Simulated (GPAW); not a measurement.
Here is a GPAW 26.7.0 calculation.

The input run.py:

```python
import numpy as np
from ase import Atoms
from ase.dft.bandgap import bandgap
from ase.io import write
from gpaw import GPAW, PW, setup_paths
from gpaw.response.df import DielectricFunction

setup_paths.insert(0, '.')

atoms = Atoms(['Sn', 'S', 'S'],
              cell=[[3.639, 0.0, 0.0],
                    [-1.8195, 3.1514664444, 0.0],
                    [0.0, 0.0, 5.868]],
              scaled_positions=[[0.0, 0.0, 0.0],
                                [0.6666666667, 0.3333333333, 0.75],
                                [0.3333333333, 0.6666666667, 0.25]],
              pbc=True)

calc = GPAW(mode=PW(400),
            xc='PBEsol',
            kpts={'size': (7, 7, 4), 'gamma': True},
            occupations={'name': 'fermi-dirac', 'width': 0.001},
            nbands=24,
            convergence={'density': 1e-06},
            maxiter=150,
            txt='gpaw.txt')
atoms.calc = calc
energy = atoms.get_potential_energy()
calc.write('gs.gpw')
write('result.traj', atoms)
print(f'Energy: {energy:.6f} eV')
print('Fermi level:', round(calc.get_fermi_level(), 4), 'eV')
print(f'Gap: {bandgap(calc)[0]:.4f} eV, direct: {bandgap(calc, direct=True)[0]:.4f} eV')

for size in [(13, 13, 7)]:
    name = 'x'.join(str(n) for n in size)
    dense = calc.fixed_density(kpts={'size': size, 'gamma': True},
                               nbands=49, convergence={'bands': 43, 'eigenstates': 1e-7},
                               update_fermi_level=True, txt=f'dense-{name}.txt')
    dense.write(f'{name}.gpw', mode='all')
    df = DielectricFunction(f'{name}.gpw', frequencies=np.array([0.0]), hilbert=False, eta=0.001,
                            ecut=80, nbands=43, intraband=False, txt=f'df-{name}.txt')
    for xc in ['RPA']:
        for direction in ['x', 'y', 'z', [0, 1, 1], [1, 0, 1], [1, 1, 0]]:
            e0, e = df.get_macroscopic_dielectric_constant(xc=xc, direction=direction)
            print(f'{name} {xc} {direction}: {e0:.4f} without, {e:.4f} with local fields')
```

Potentials or basis: PAW data sets generated in the run's folder for this functional, pw.

Launch:

```sh
$ gpaw-setup -f PBEsol S Sn
$ OMP_NUM_THREADS=1 python run.py
```

(1) What does it give for the electronic dielectric tensor (diagonal)?

(2) Predict the band gap on the k mesh.

## Answers

(1) 8.19, 8.19, 6.10.

(2) 1.37 eV, indirect (least direct gap 1.85 eV).

Caveat: the long-wavelength limit can be off by a per cent or two; spin-orbit coupling is left out, which moves the levels of the heavy elements; an odd mesh through Γ misses points on the zone boundary, where band edges often lie.

Cost: the GPAW run behind this (3 atoms in its input) took 7.4 min on one thread of Intel Xeon at 2.5 GHz (Skylake/Cascade Lake). The host was shared, so the time is rough.
